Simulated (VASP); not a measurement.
# IrO2 (P4_2/mnm) in VASP: density of states with PBE

Aim: the density of states of IrO2 with PBE.

All numbers are computed with VASP 6.6.1; they aren't measurements. Logs are shortened: lines on timing, memory, paths and dates and some standing lists are left out, and cuts for length are marked.

## 1. The structure

It takes space group P4_2/mnm (No. 136, tetragonal). The conventional cell has a = 4.482 Å, b = 4.482 Å, c = 3.134 Å, α = 90.00°, β = 90.00°, γ = 90.00°. Ir (site symmetry mmm) has 6 O at 1.97 Å as nearest neighbours. Around O (site symmetry m2m) lie 3 Ir at 1.97 Å.

## 2. Density of states, PBE

Input file POSCAR:

```
IrO2
1.0
    4.4820450000      0.0000000000      0.0000000000
    0.0000000000      4.4820450000      0.0000000000
    0.0000000000      0.0000000000      3.1341440000
Ir O
2 4
Direct
    0.0000000000      0.0000000000      0.0000000000
    0.5000000000      0.5000000000      0.5000000000
    0.3110000000      0.3110000000      0.0000000000
    0.1890000000      0.8110000000      0.5000000000
    0.6890000000      0.6890000000      0.0000000000
    0.8110000000      0.1890000000      0.5000000000
```

Input file INCAR.step1:

```
PREC = Accurate
ENCUT = 520
EDIFF = 1E-6
ISMEAR = -1
SIGMA = 0.1
LREAL = False
LASPH = True
NELM = 60
ALGO = Fast
ISIF = 2
LWAVE = False
LCHARG = True
LMAXMIX = 4
GGA = PE
NBANDS = 30
```

Input file KPOINTS.step1:

```
Automatic mesh
0
Gamma
  8 8 11
```

Input file INCAR.step2:

```
PREC = Accurate
ENCUT = 520
EDIFF = 1E-6
ISMEAR = -5
SIGMA = 0.1
LREAL = False
LASPH = True
NELM = 60
ALGO = Fast
ISIF = 2
LWAVE = False
LCHARG = False
LMAXMIX = 4
GGA = PE
LORBIT = 11
NBANDS = 30
NEDOS = 1001
ICHARG = 11
```

Input file KPOINTS.step2:

```
Automatic mesh
0
Gamma
  12 12 17
```

Potentials or basis: VASP PAW PBE potentials, release 64 (Ir, O).

Run with:

```console
cat potpaw_PBE.64/Ir/POTCAR potpaw_PBE.64/O/POTCAR > POTCAR
cp INCAR.step1 INCAR
cp KPOINTS.step1 KPOINTS
mpirun -np 1 vasp_std > vasp.out
cp INCAR.step2 INCAR
cp KPOINTS.step2 KPOINTS
mpirun -np 1 vasp_std > vasp.out
```

OUTCAR:

```text
PREC = Accurate
   ENCUT = 520
   EDIFF = 1E-6
   ISMEAR = -5
   LREAL = False
   LASPH = True
   NELM = 60
   ISIF = 2
   GGA = PE
   LORBIT = 11
   ICHARG = 11

 ion  position               nearest neighbor table
   1  0.000  0.000  0.000-   3 1.97   5 1.97   4 1.97   6 1.97   4 1.97   6 1.97
   2  0.500  0.500  0.500-   4 1.97   6 1.97   5 1.97   3 1.97   3 1.97   5 1.97
   3  0.311  0.311  0.000-   1 1.97   2 1.97   2 1.97
   4  0.189  0.811  0.500-   2 1.97   1 1.97   1 1.97
   5  0.689  0.689  0.000-   1 1.97   2 1.97   2 1.97
   6  0.811  0.189  0.500-   2 1.97   1 1.97   1 1.97

  LATTYP: Found a simple tetragonal cell.
 ALAT       =     4.4820450000
 C/A-ratio  =     0.6992665179

  Lattice vectors:

 A1 = (   4.4820450000,   0.0000000000,   0.0000000000)
 A2 = (   0.0000000000,   4.4820450000,   0.0000000000)
 A3 = (   0.0000000000,   0.0000000000,   3.1341440000)

Analysis of symmetry for initial positions (statically):
=====================================================================
 Subroutine PRICEL returns:
 Original cell was already a primitive cell.

 Routine SETGRP: Setting up the symmetry group for a
 simple tetragonal supercell.

 Subroutine GETGRP returns: Found 16 space group operations
 (whereof  8 operations were pure point group operations)
 out of a pool of 16 trial point group operations.

The static configuration has the point symmetry D_2h.
 The point group associated with its full space group is D_4h.

Analysis of symmetry for dynamics (positions and initial velocities):
=====================================================================
 Subroutine PRICEL returns:
 Original cell was already a primitive cell.

 Routine SETGRP: Setting up the symmetry group for a
 simple tetragonal supercell.

 Subroutine GETGRP returns: Found 16 space group operations
 (whereof  8 operations were pure point group operations)
 out of a pool of 16 trial point group operations.

The dynamic configuration has the point symmetry D_2h.
 The point group associated with its full space group is D_4h.

 Subroutine INISYM returns: Found 16 space group operations
 (whereof  8 operations are pure point group operations),
 and found     1 'primitive' translations

----------------------------------------------------------------------------------------

                                     Primitive cell

  volume of cell :      62.9610

  direct lattice vectors                    reciprocal lattice vectors
     4.482045000  0.000000000  0.000000000     0.223112441  0.000000000  0.000000000
     0.000000000  4.482045000  0.000000000     0.000000000  0.223112441  0.000000000
     0.000000000  0.000000000  3.134144000     0.000000000  0.000000000  0.319066386

  length of vectors
     4.482045000  4.482045000  3.134144000     0.223112441  0.223112441  0.319066386

  position of ions in fractional coordinates (direct lattice)
     0.000000000  0.000000000  0.000000000
     0.500000000  0.500000000  0.500000000
     0.311000000  0.311000000  0.000000000
     0.189000000  0.811000000  0.500000000
     0.689000000  0.689000000  0.000000000
     0.811000000  0.189000000  0.500000000

  ion indices of the primitive-cell ions
   primitive index   ion index
                 1           1
                 2           2
                 3           3
                 4           4
                 5           5
                 6           6

----------------------------------------------------------------------------------------

 KPOINTS: Automatic mesh

Automatic generation of k-mesh.
 Grid dimensions read from file:
 generate k-points for:   12   12   17

 Generating k-lattice:

  Cartesian coordinates                     Fractional coordinates (reciprocal lattice)
     0.018592703  0.000000000  0.000000000     0.083333333  0.000000000  0.000000000
     0.000000000  0.018592703  0.000000000     0.000000000  0.083333333  0.000000000
     0.000000000  0.000000000  0.018768611     0.000000000  0.000000000  0.058823529

  Length of vectors
     0.018592703  0.018592703  0.018768611

  Shift w.r.t. Gamma in fractional coordinates (k-lattice)
     0.000000000  0.000000000  0.000000000

 TETIRR: Found   3678 inequivalent tetrahedra from    14688

 Subroutine IBZKPT returns following result:
 ===========================================

 Found    252 irreducible k-points:

 Following reciprocal coordinates:
            Coordinates               Weight
  0.000000  0.000000  0.000000      1.000000
  0.083333  0.000000  0.000000      4.000000
  0.166667  0.000000  0.000000      4.000000
  0.250000  0.000000  0.000000      4.000000
  0.333333  0.000000  0.000000      4.000000
  0.416667  0.000000  0.000000      4.000000
[... 16 lines left out ...]
  0.333333  0.333333  0.000000      4.000000
  0.416667  0.333333  0.000000      8.000000
 [... further k-points ...]
   k-points           NKPTS =    252   k-points in BZ     NKDIM =    252   number of bands    NBANDS=     30
   number of dos      NEDOS =   1001   number of ions     NIONS =      6
   total plane-waves  NPLWV =  31104
   dimension x,y,z NGX =    36 NGY =   36 NGZ =   24
   dimension x,y,z NGXF=    72 NGYF=   72 NGZF=   48
   ions per type =               2   4
   NGX,Y,Z   is equivalent  to a cutoff of  13.35, 13.35, 12.73 a.u.
   NGXF,Y,Z  is equivalent  to a cutoff of  26.71, 26.71, 25.46 a.u.
 SYSTEM =  unknown system
   PREC   = accura    normal or accurate (medium, high low for compatibility)
   ISTART =      0    job   : 0-new  1-cont  2-samecut
   ICHARG =     11    charge: 1-file 2-atom 10-const
   ISPIN  =      1    spin polarized calculation?
   LNONCOLLINEAR =      F non collinear calculations
   LSORBIT =      F    spin-orbit coupling
   LASPH  =      T    aspherical Exc in radial PAW
   ENCUT  =  520.0 eV  38.22 Ry    6.18 a.u.   8.33  8.33  5.83*2*pi/ulx,y,z
   NELM   =     60;   NELMIN=  2; NELMDL=  0     # of ELM steps
   EDIFF  = 0.1E-05   stopping-criterion for ELM
   LREAL  =      F    real-space projection
   EDIFFG = 0.1E-04   stopping-criterion for IOM
   NSW    =      0    number of steps for IOM
   IBRION =     -1    ionic relax: 0-MD 1-quasi-New 2-CG
   NFREE  =      0    steps in history (QN), initial steepest desc. (CG)
   ISIF   =      2    stress and relaxation
   ISYM   =      2    0-nonsym 1-usesym 2-fastsym
   POTIM  = 0.5000    time-step for ionic-motion
   TEBEG  =    0.0;   TEEND  =   0.0 temperature during run
   PSTRESS=    0.0 pullay stress
   NELECT =      42.0000    total number of electrons
   NUPDOWN=      -1.0000    fix difference up-down
   EMIN   =  10.00;   EMAX   =-10.00  energy-range for DOS
   EFERMI =   0.00;   METHOD = LEGACY
   ISMEAR =    -5;   SIGMA  =   0.10  broadening in eV -4-tet -1-fermi 0-gaus
   EFERMI_NEDOS =   21; number of points for ismear=-14 and -15
   IALGO  =     68    algorithm
   IMIX   =      4    mixing-type and parameters
     AMIX     =   0.40;   BMIX     =  1.00
     AMIX_MAG =   1.60;   BMIX_MAG =  1.00
  volume/ion in A,a.u.               =      10.49        70.81
  Fermi-wavevector in a.u.,A,eV,Ry     =   1.430433  2.703126 27.839399  2.046138
  Thomas-Fermi vector in A             =   2.550279
   LORBIT       =     11    0 simple, 1 ext, 2 COOP (PROOUT), +10 PAW based schemes
   GGA     = PE    functional components
   LHFCALC =     F    Hartree Fock is set to
   AEXX    =    0.0000 exact exchange contribution
   IVDW    =     0    specifies the selected vdW correction
   LEPSILON=     F    determine dielectric tensor
   LRPA    =     F    only Hartree local field effects (RPA)
 non-spin polarized calculation
 RMM-DIIS sequential band-by-band and
 Fermi weights with tetrahedron method with Bloechl corrections
  energy-cutoff  :      520.00
  volume of cell :       62.96
 maximum number of plane-waves:      1724
 NGX is ok and might be reduce to    36

 number of electron      42.0000010 magnetization

 Free energy of the ion-electron system (eV)
  ---------------------------------------------------
  ext. energy  EPLUGINS =         0.00000000
  ---------------------------------------------------
  free energy    TOTEN  =       -42.11608743 eV

  energy without entropy =      -42.11608743  energy(sigma->0) =      -42.11608743

 E-fermi :   6.4560     XC(G=0): -12.0947

 val. band max:        6.4813512698   @ k =   0.1667   0.0000   0.3529
 cond. band min:       6.4192801433   @ k =   0.5000   0.2500   0.0588
 fundamental gap:     -0.0620711265
 Fermi energy:         6.4560165444

 k-point     1 :       0.0000    0.0000    0.0000
  band No.  band energies     occupation
      1     -14.9976      2.00000
      2     -13.7907      2.00000
      3     -12.6022      2.00000
      4     -12.6022      2.00000
      5      -3.5751      2.00000
      6      -3.3563      2.00000
[... 22 lines left out ...]
     29      15.0833      0.00000
     30      18.5291      0.00000

 k-point     2 :       0.0833    0.0000    0.0000
  band No.  band energies     occupation
      1     -14.9703      2.00000
      2     -13.7882      2.00000
      3     -12.6384      2.00000
      4     -12.6194      2.00000
      5      -3.5037      2.00000
      6      -3.3023      2.00000
[... 22 lines left out ...]
     29      15.1090      0.00000
     30      18.4728      0.00000

 k-point     3 :       0.1667    0.0000    0.0000
  band No.  band energies     occupation
      1     -14.8898      2.00000
      2     -13.7859      2.00000
      3     -12.7365      2.00000
      4     -12.6681      2.00000
      5      -3.3000      2.00000
      6      -3.1454      2.00000
[... 682 lines left out ...]
     29      15.4276      0.00000
     30      16.8936      0.00000

 k-point    24 :       0.4167    0.3333    0.0000
  band No.  band energies     occupation
      1     -14.3678      2.00000
      2     -14.1753      2.00000
      3     -12.8803      2.00000
      4     -12.7481      2.00000
      5      -3.3892      2.00000
      6      -2.9480      2.00000
[... 22 lines left out ...]
     29      15.7889      0.00000
     30      16.5639      0.00000

 [... further k-points ...]

------------------------ aborting loop because EDIFF is reached ----------------------------------------

  FORCE on cell =-STRESS in cart. coord.  units (eV):
  Direction    XX          YY          ZZ          XY          YZ          ZX
  --------------------------------------------------------------------------------------
  -------------------------------------------------------------------------------------
  Total        4.0788502      4.0788502      8.3984256      0.0000000      0.0000000      0.0000000
  in kB      103.7951280    103.7951280    213.7160268      0.0000000      0.0000000      0.0000000
  external PRESSURE =     140.4354276 kB  Pullay stress =       0.0000000 kB

 VOLUME and BASIS-vectors are now :
 -----------------------------------------------------------------------------
  energy-cutoff  :      520.00
  volume of cell :       62.96
      direct lattice vectors                 reciprocal lattice vectors
     4.482045000  0.000000000  0.000000000     0.223112441  0.000000000  0.000000000
     0.000000000  4.482045000  0.000000000     0.000000000  0.223112441  0.000000000
     0.000000000  0.000000000  3.134144000     0.000000000  0.000000000  0.319066386

 POSITION                                       TOTAL-FORCE (eV/Angst)
 -----------------------------------------------------------------------------------
      0.00000      0.00000      0.00000        -0.000000      0.000000     -0.000000
      2.24102      2.24102      1.56707        -0.000000      0.000000     -0.000000
      1.39392      1.39392      0.00000        -0.504899     -0.504899      0.000000
      0.84711      3.63494      1.56707         0.504899     -0.504899     -0.000000
      3.08813      3.08813      0.00000         0.504899      0.504899     -0.000000
      3.63494      0.84711      1.56707        -0.504899      0.504899     -0.000000
 -----------------------------------------------------------------------------------
    total drift:                                0.000000     -0.000000     -0.000000

  FREE ENERGIE OF THE ION-ELECTRON SYSTEM (eV)
  ---------------------------------------------------
  free  energy   TOTEN  =       -42.1160874299 eV

  energy  without entropy=      -42.1160874299  energy(sigma->0) =      -42.11608743

 total charge

# of ion       s       p       d       tot
------------------------------------------
    1        0.639   0.865   6.918   8.422
    2        0.639   0.865   6.918   8.422
    3        1.554   3.473   0.000   5.027
    4        1.554   3.473   0.000   5.027
    5        1.554   3.473   0.000   5.027
    6        1.554   3.473   0.000   5.027
--------------------------------------------------
tot          7.495  15.622  13.837  36.954
```

Wall time 9.5 min (1 thread of Intel Xeon Platinum 8259CL at 2.50GHz (Skylake/Cascade Lake), shared host); peak memory 0.46 GiB.

Results:

```yaml
Valence_electrons_inside_the_program's_atomic_spheres: Ir 8.42; O 5.03
```

States per cell in windows of 1 eV (zero at the Fermi level; states under -8 eV left out):
| from (eV) | total | Ir1_d | Ir2_d | O3_p | O4_p | O5_p | O6_p |
| --- | --- | --- | --- | --- | --- | --- | --- |
| -8.0 | 2.93 | 0.44 | 0.44 | 0.32 | 0.32 | 0.32 | 0.32 |
| -7.0 | 2.98 | 0.36 | 0.36 | 0.36 | 0.36 | 0.36 | 0.36 |
| -6.0 | 4.97 | 0.57 | 0.57 | 0.65 | 0.65 | 0.65 | 0.65 |
| -5.0 | 3.88 | 0.40 | 0.40 | 0.53 | 0.53 | 0.53 | 0.53 |
| -4.0 | 2.46 | 0.17 | 0.17 | 0.38 | 0.38 | 0.38 | 0.38 |
| -3.0 | 2.14 | 0.72 | 0.72 | 0.11 | 0.11 | 0.11 | 0.11 |
| -2.0 | 5.89 | 2.12 | 2.12 | 0.25 | 0.25 | 0.25 | 0.25 |
| -1.0 | 2.30 | 0.66 | 0.66 | 0.18 | 0.18 | 0.18 | 0.18 |
| 0.0 | 1.99 | 0.57 | 0.57 | 0.16 | 0.16 | 0.16 | 0.16 |
| 1.0 | 1.19 | 0.42 | 0.42 | 0.03 | 0.03 | 0.03 | 0.03 |
| 2.0 | 2.17 | 0.66 | 0.66 | 0.10 | 0.10 | 0.10 | 0.10 |
| 3.0 | 2.57 | 0.71 | 0.71 | 0.19 | 0.19 | 0.19 | 0.19 |
| 4.0 | 2.07 | 0.55 | 0.55 | 0.18 | 0.18 | 0.18 | 0.18 |
| 5.0 | 0.21 | 0.03 | 0.03 | 0.01 | 0.01 | 0.01 | 0.01 |
| 6.0 | 0.31 | 0.01 | 0.01 | 0.02 | 0.02 | 0.02 | 0.02 |
| 7.0 | 0.57 | 0.02 | 0.02 | 0.03 | 0.03 | 0.03 | 0.03 |

Caveat: tetrahedron occupations give inexact forces and stress in metals. Spin-orbit coupling is left out, which matters for the levels of Ir.
